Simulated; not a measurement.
## Could ZnPt₃ exist in this structure?

Plane-wave DFT with scalar-relativistic PAW potentials. The crystal relaxes under PBE to Pm-3m with a = 3.929 Å, 15.16 Å³/atom. No spin polarisation.

```cif
data_structure
_symmetry_space_group_name_H-M 'Pm-3m'
_symmetry_Int_Tables_number 221
_cell_length_a 3.9289
_cell_length_b 3.9289
_cell_length_c 3.9289
_cell_angle_alpha 90.000
_cell_angle_beta 90.000
_cell_angle_gamma 90.000
_cell_volume 60.65
loop_
_atom_site_label
_atom_site_type_symbol
_atom_site_symmetry_multiplicity
_atom_site_Wyckoff_symbol
_atom_site_fract_x
_atom_site_fract_y
_atom_site_fract_z
_atom_site_occupancy
Zn1 Zn 1 a 0.00000 0.00000 0.00000 1
Pt1 Pt 3 c 0.00000 0.50000 0.50000 1
```

Problem. Test it against the elements, against displacements at the zone centre and against strain.

Solution.
- Energy over the elements: -0.318 eV/atom (PBE, standard states in the same functional, gases uncorrected)
- Optical modes at Γ: all 9 real, 110 to 197 cm⁻¹ (PBEsol, no gap at this level, so no LO-TO term)
- Least eigenvalue of the elastic tensor: 104 GPa (PBEsol, smearing 0.15 eV on a cell relaxed with it; where the run has no gap this value hangs on mesh and smearing)

It passes all three tests. So it is a local minimum against everything tried and bound against the elements. Modes at other wave vectors, other structures and decomposition into other compounds weren't tested here. The modes and the tensor belong to cells relaxed at their own level (14.57 Å³/atom for the tensor), not to the cell shown; modes and shear constants soften as a cell grows, so the larger cell shown may fail a test that the smaller one passes.

Spin-orbit coupling is left out, which matters for the bands of heavy elements.

Cost: 7 timed runs behind this took 0.83 s to 14 min of wall time each (median 10 s), on 1 to 4 threads of Arm Neoverse N1 or Arm Neoverse V1 (where recorded). Of these: PBE cell relaxation (4 atoms), 54 s on one thread; PBEsol elastic-constant run (4 atoms), 4.2 min on one thread; PBEsol phonon run, 14 min on one thread. The times give a sense of scale, and aren't a controlled comparison. Some hosts were shared, so the times are rough. The program was a development build.
